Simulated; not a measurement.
Crystal: InRh.

```
In Rh
1.0
     3.19600    0.00000    0.00000
     0.00000    3.19600    0.00000
     0.00000    0.00000    3.19600
In Rh
1 1
Direct
  0.50000 0.50000 0.50000
  0.00000 0.00000 0.00000
```

- Program: an electronic-structure code
- Task: relaxation of cell and atoms
- Functional: PBEsol
- Dispersion: D3(BJ)
- Potentials or basis: built-in PAW
- Cutoff: 420 eV (not typed: the program's choice for these potentials)
- k mesh: 8 × 8 × 8
- Occupations: fermi-dirac, width 0.05 eV
- Spin: no spin polarisation

At the start: volume 16.32 Å³/atom.

**Question.** How do energy, volume and symmetry change on relaxing?

**Answer.** It ends after 4 steps and the volume is 15.72 Å³/atom (-3.7 %); space group Pm-3m (No. 221, to 0.05 Å).

The path:
```csv
step,energy change (eV),largest force (eV/Å),volume (Å³)
1,0.0000,0.0000,32.65
2,-0.0260,0.0000,31.57
3,-0.0264,0.0000,31.44
4,-0.0257,0.0000,31.44
```

Final structure:
```yaml
crystal:
  lattice:
    - [3.15617, 0.00000, 0.00000]
    - [0.00000, 3.15617, 0.00000]
    - [0.00000, 0.00000, 3.15617]
  atoms:
    - { symbol: In, position: [0.50000, 0.50000, 0.50000] }
    - { symbol: Rh, position: [0.00000, 0.00000, 0.00000] }
```

Caveat: the plane-wave basis is chosen anew once the cell has moved, so the energies of steps on either side of that aren't comparable; pairwise dispersion overbinds metals, which lowers pressure and volume; the PAW data sets come from PBE, with cores solved anew for the run's functional, which leaves a small shift of forces and pressure.

Run time: the PBEsol+D3(BJ) cell relaxation behind this (2 atoms in its input) took 10 s on 2 threads of Intel Xeon at 2.5 GHz (Skylake/Cascade Lake), with a peak memory of 0.35 GiB. Launch command: `dft run input.yaml --threads 2 --pin off --max-ram 5632MiB --backend cpu --events-out ev --progress --plain --runs-dir out`. The host was shared, and the program was a development build.
